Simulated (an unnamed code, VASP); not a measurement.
## One calculation of LiBr, two programs

The input INCAR:

```
PREC = Accurate
ENCUT = 520
EDIFF = 1E-7
ISMEAR = -1
SIGMA = 0.05
LREAL = F
LASPH = T
NELM = 80
ALGO = Normal
ISIF = 2
LWAVE = F
LCHARG = F
GGA = PE
NBANDS = 18
```

The input KPOINTS:

```
regular mesh
0
Gamma
  8 8 4
```

The input POSCAR:

```
LiBr
1.0
    4.0553601023      0.0000000000      0.0000000000
   -2.0276800512      3.5120448701      0.0000000000
    0.0000000000      0.0000000000      6.5566553652
Br Li
2 2
Direct
    0.3333333333      0.6666666667      0.9981227600
    0.6666666667      0.3333333333      0.4981227600
    0.3333333333      0.6666666667      0.3768752400
    0.6666666667      0.3333333333      0.8768752400
```

Contents of input.yaml:

```yaml
crystal:
  lattice:
    - [4.0553601023, 0.0, 0.0]
    - [-2.0276800512, 3.5120448701, 0.0]
    - [0.0, 0.0, 6.5566553652]
  atoms:
    - { symbol: Br, position: [0.3333333333, 0.6666666667, 0.99812276] }
    - { symbol: Br, position: [0.6666666667, 0.3333333333, 0.49812276] }
    - { symbol: Li, position: [0.3333333333, 0.6666666667, 0.37687524] }
    - { symbol: Li, position: [0.6666666667, 0.3333333333, 0.87687524] }
hamiltonian:
  xc: pbe
  pseudopotentials: { kind: paw }
kpoints:
  mp_grid: { grid: [8, 8, 4] }
scf:
  occupations: { method: fermi_dirac, width: 0.05 }
output:
  forces: true
  stress: true
  eigenvalues: true
  write_density: true
  write_potential: true
  elf: true
  volumetric_format: npy
```

Change from the starting cell: volume scaled by 0.94.

Alike in both runs: task single point; functional PBE; k mesh 8 × 8 × 4; occupations fermi-dirac, width 0.05 eV; no spin polarisation.

|  | VASP | unnamed code |
| --- | --- | --- |
| version | VASP 6.6.1 | unnamed code |
| potentials or method | VASP PAW PBE potentials, release 64 (Br, Li_sv) | unnamed-code PAW |
| plane-wave cutoff (eV) | 520 | 420 |
| valence electrons in the cell | 20 | 20 |

```tsv
	VASP	unnamed code	unnamed code less VASP
gap on the k mesh at the Fermi level (eV)	5.18	5.17	-0.005
least direct gap on the mesh (eV)	5.18	5.17	-0.005
```

With one functional, cell and mesh, what is left measures potentials, basis and numerics.

 A k mesh can miss the band edges.

Time and hardware:

|  | VASP | unnamed code |
| --- | --- | --- |
| wall time | not given | 2 s |
| run on | 1 core | 2 threads |
| processor | Intel Xeon Platinum 8488C (Sapphire Rapids) | Arm Neoverse V2 |
| launch command | `mpirun -np 1 vasp_std > vasp.out` | `dft run input.yaml --threads 2 --pin off --max-ram 5120MiB --backend cpu --events-out ev --progress --plain --runs-dir out` |

Each run was timed once on a shared host, so it is rough. A run may also have computed things that aren't shown. The unnamed code was a development build.
